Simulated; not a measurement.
The computed numbers are results of PBE+U (U_eff = 6 eV on Eu 4f), scalar-relativistic (collinear spin) in a plane-wave PAW code at 420 eV, 6×6×4 k-mesh, Gaussian smearing of 0.05 eV. The datasets are the program's generated set soft_2.

The calculation on EuMg2X2, where X is one element, gave:

```
Space group                                  : P-3m1 (No. 164)
Conventional cell                            : a = 4.845 Å, b = 4.845 Å, c = 7.913 Å, α = 90.00°, β = 90.00°, γ = 120.00°
Volume                                       : 32.17 Å³/atom
Band gap                                     : 0.19 eV
Smallest direct gap                          : 0.19 eV (over both spins)
Magnetic state                               : ferromagnetic (the only order tried)
Site spin moments                            : Eu 6.96 μB
Spin moment of the cell                      : 7.00 μB
Bader charges                                : Eu 1.24; Mg 1.42; X -2.04 e
f electrons (orthogonalised atomic orbitals) : Eu 7.00
Bulk modulus (Birch–Murnaghan)               : 34 GPa
Pressure derivative B0′                      : 4.4
Shear modulus (Hill)                         : 22 GPa
Young's modulus                              : 55 GPa
Poisson's ratio                              : 0.23
Elastically stable                           : yes
```

Sites: Eu on 1a, Mg on 2d, X on 2d.

Which element is X?
A. Bi
B. Pb
C. At
D. Tl

A. X is Bi, so the compound is EuMg2Bi2.

The chain of runs began from a measured cell (COD), expanded in volume.

Spin–orbit coupling, which matters for such heavy elements, is left out. The run wasn't fully tested for a lower electronic state. Site moments are of spin, integrated over atomic spheres. Spin–orbit coupling shifts the heavy anion's p levels by more than this gap and may close it. No antiparallel order was tried. The relaxed cell is 4 % larger in volume than the cell of this structure in the Crystallography Open Database (30.90 Å³/atom, 2011).

Run times: 9 of the runs behind this (inputs of 5 atoms) took 26 s to 3.1 min of wall time each (median 29 s), on 4 threads of Arm Neoverse V2. Among them: PBE+U fixed-volume relaxation (7 runs), 26 to 31 s each; PBE+U elastic-constant run, 3.1 min. Launch command: `dft run input.yaml --threads 4 --pin off --max-ram 7168MiB --backend cpu --events-out ev --progress --plain --runs-dir out`. The times give a sense of scale, and aren't a controlled comparison. The hosts were shared with other jobs. The program was a development build.
